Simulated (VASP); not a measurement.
Crystal: YSe.

```
Y Se
1.0
     0.00000    2.85150    2.85150
     2.85150    0.00000    2.85150
     2.85150    2.85150    0.00000
Y Se
1 1
Direct
  0.50000 0.50000 0.50000
  0.00000 0.00000 0.00000
```

```yaml
Program: VASP 6.6.1
Task: relaxation of cell and atoms
Functional: r2SCAN
Dispersion: D3(BJ)
Potentials_or_basis: VASP PAW PBE potentials, release 64 (Y_sv, Se)
Cutoff: 600 eV
k_mesh: 8 × 8 × 8
Occupations: fermi-dirac, width 0.02 eV
Spin: no spin polarisation
Hubbard_terms: Y d U = 1 eV
```

At the start: pressure 2.9 GPa; volume 23.19 Å³/atom.

Where does the relaxation end?

Over 4 steps the energy falls by 6.5 meV/atom and the volume is 23.92 Å³/atom (+3.2 %); space group Fm-3m (No. 225, to 0.05 Å).

The path:
```tsv
step	energy change (eV)	largest force (eV/Å)	pressure (GPa)	volume (Å³)
1	0.0000	0.0000	2.87	46.37
2	-0.0047	0.0000	2.27	46.66
3	-0.0105	0.0000	1.23	47.19
4	-0.0130	0.0000	-0.01	47.85
```

Final structure:
```
CELL_PARAMETERS angstrom
0.00000 2.88143 2.88143
2.88143 0.00000 2.88143
2.88143 2.88143 0.00000
ATOMIC_POSITIONS crystal
Y 0.50000 0.50000 0.50000
Se 0.00000 0.00000 0.00000
```

Caveat: the PAW data sets were made with another functional, which shifts forces and pressure a little; U without spin polarisation on a metal has little footing; pairwise dispersion overbinds metals, which lowers pressure and volume.

Time and hardware: the r2SCAN+D3(BJ)+U cell relaxation behind this (2 atoms in its input) took 3.9 min of wall time on one MPI rank of Intel Xeon 6975P-C (Granite Rapids). The host was shared with other jobs.
